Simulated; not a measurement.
# WO3: do the settings matter for the field gradients?

This input was run with an electronic-structure code:

```yaml
crystal:
  lattice:
    - [5.261, 0.0, 0.0]
    - [0.0, 5.128, 0.0]
    - [-0.2736528649, 0.0, 7.6451039306]
  atoms:
    - { symbol: W, position: [0.2549694057, 0.2630385264, 0.2862724697] }
    - { symbol: W, position: [0.7450305943, 0.7630385264, 0.2137275303] }
    - { symbol: W, position: [0.7450305943, 0.7369614736, 0.7137275303] }
    - { symbol: W, position: [0.2549694057, 0.2369614736, 0.7862724697] }
    - { symbol: O, position: [0.9584066258, 0.0443447759, 0.2082650222] }
    - { symbol: O, position: [0.0415933742, 0.5443447759, 0.2917349778] }
    - { symbol: O, position: [0.0415933742, 0.9556552241, 0.7917349778] }
    - { symbol: O, position: [0.9584066258, 0.4556552241, 0.7082650222] }
    - { symbol: O, position: [0.4494338375, 0.9541952725, 0.2083821724] }
    - { symbol: O, position: [0.5505661625, 0.4541952725, 0.2916178276] }
    - { symbol: O, position: [0.5505661625, 0.0458047275, 0.7916178276] }
    - { symbol: O, position: [0.4494338375, 0.5458047275, 0.7083821724] }
    - { symbol: O, position: [0.2518671365, 0.3343048217, 0.0076763811] }
    - { symbol: O, position: [0.7481328635, 0.8343048217, 0.4923236189] }
    - { symbol: O, position: [0.7481328635, 0.6656951783, 0.9923236189] }
    - { symbol: O, position: [0.2518671365, 0.1656951783, 0.5076763811] }
kpoints:
  mp_grid: { grid: [4, 4, 3] }
scf:
  occupations: { method: fermi_dirac, width: 0.02 }
hamiltonian:
  xc: pbe
  pseudopotentials: { kind: paw, source: dft }
  hubbard: { sites: [{ species: W, l: d, u_eff: 4.0 }], double_counting: fll }
output:
  forces: true
  stress: true
  populations: true
  efg: { quadrupole_moments_barn: { O: -0.02558 } }
  write_density: true
  write_potential: true
  elf: true
  volumetric_format: npy
```

```sh
dft run input.yaml --threads 1 --pin off --max-ram 3072MiB --backend cpu --events-out ev --progress --plain --runs-dir out
```

It converged. Of its output the block on the nuclei alone is shown, without the SCF iterations, energies, forces and stress (one atom of each set):

```
--- PAW observables at the nuclei: V_zz in 10²¹ V/m², potentials from the cell's mean, atoms counted from 1 ---
  atom   1  W  V_zz =   +14.592559   η = 0.3676   by run symmetry: allowed
            electrostatic potential = -14862.187937 V   contact ρ = none
  atom   5  O  V_zz =    +4.292225   η = 0.2910   by run symmetry: allowed   C_q = -2.6548 MHz
            electrostatic potential = -624.511703 V   contact ρ = none
  atom   9  O  V_zz =    +4.585048   η = 0.0688   by run symmetry: allowed   C_q = -2.8360 MHz
            electrostatic potential = -624.520297 V   contact ρ = none
  atom  13  O  V_zz =    +2.811117   η = 0.1461   by run symmetry: allowed   C_q = -1.7387 MHz
            electrostatic potential = -624.434492 V   contact ρ = none
```

Problem. Can these gradients be trusted, and how do they compare with a run on standard settings?

Solution. As results of these settings, within the limits told below. Against the standard input the change is `hamiltonian.pseudopotentials`: {kind: paw, frozen_core: stored} → {kind: paw, source: dft}; `hamiltonian.hubbard`: not typed → {sites: [{species: W, l: d, u_eff: 4.0}], double_counting: fll}. A site carries the number of its first atom; V_zz in 10²¹ V/m².

```
site  atom  V_zz standard  η standard  V_zz here  η here
   W     1          14.25        0.36      14.59    0.37
  O5     5           4.01        0.41       4.29    0.29
  O9     9           4.48        0.12       4.59    0.07
 O13    13           2.67        0.18       2.81    0.15
```

The largest change of V_zz is on W, from 14.25 to 14.59. In per cent, |V_zz| changes by +2 on W, +2 to +7 on O (all sites that start above 0.5). The cutoff that the program takes moves with it, from 420 to 930 eV. The changed run reads another set of PAW files, with 184 valence electrons a neutral cell instead of 128.

On the reference run: At this cell the principal stresses reach 5 GPa in size with PBE, which can matter for small gradients. Without spin–orbit coupling the gradients at and beside W can be off by some per cent, at some sites by more.

Of two timed runs behind this (inputs of 16 atoms), the shorter took 55 s of wall time and the longer 97 s, on one thread of AMD EPYC 9R14 (Zen 4). The hosts were shared with other jobs. The program was a development build.
